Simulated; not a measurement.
## Ti2Fe: pressure against volume

Ti2Fe, Fd-3m, a = 11.215 Å. The structure is a Materials Project entry; whether it is the stable form wasn't checked. The program: PBE, PAW, 420 eV, Γ-centred 6×6×6 mesh on 24 atoms, Gaussian smearing 0.10 eV; no spin polarisation. Shape and atoms are relaxed at each volume; pressure is positive in compression.

| V (Å³/atom) | P (GPa) |
| --- | --- |
| 12.930 | 25.65 |
| 13.371 | 17.77 |
| 13.811 | 10.96 |
| 14.252 | 5.10 |
| 14.693 | 0.05 |
| 15.134 | ? |
| 15.575 | -8.05 |
| 16.162 | -12.22 |

Task: Take V0 = 14.693 Å³/atom, count pressures from its P0 = 0.05 GPa, fit the third-order Birch–Murnaghan form to the other rows, and predict the missing pressure.

Result: With the Eulerian strain f = ½[(V0/V)^(2/3) − 1] and y = (P − P0)/[3f(1 + 2f)^(5/2)], the form is the line y = B0 + 1.5 B0 (B0′ − 4) f. Rows (f, y): 0.04448, 155.0; 0.03244, 155.6; 0.02107, 155.7; 0.01026, 155.9; -0.01906, 156.1; -0.03078, 155.8. Means f = 0.009735, y = 155.68; Σ(Δf)² = 0.004322, ΣΔfΔy = -0.04206; the slope is their ratio. y = 155.8 − 9.731 f GPa, so B0 = 155.8 GPa and B0′ = 4 + 2 × (-9.731)/(3 × 155.8) = 3.96. At V = 15.134, f = -0.00976, y = 155.89 and P = -4.30 GPa. The run gave -4.31 GPa, so the fit is 0.01 GPa too high, within the rms miss on the fitted rows (0.03 GPa).

Spin polarisation was left out, and a magnetic state may lie lower.

Cost: 8 runs of about 26 core-minutes in all, on Intel Xeon Platinum 8488C (Sapphire Rapids) (shared hosts).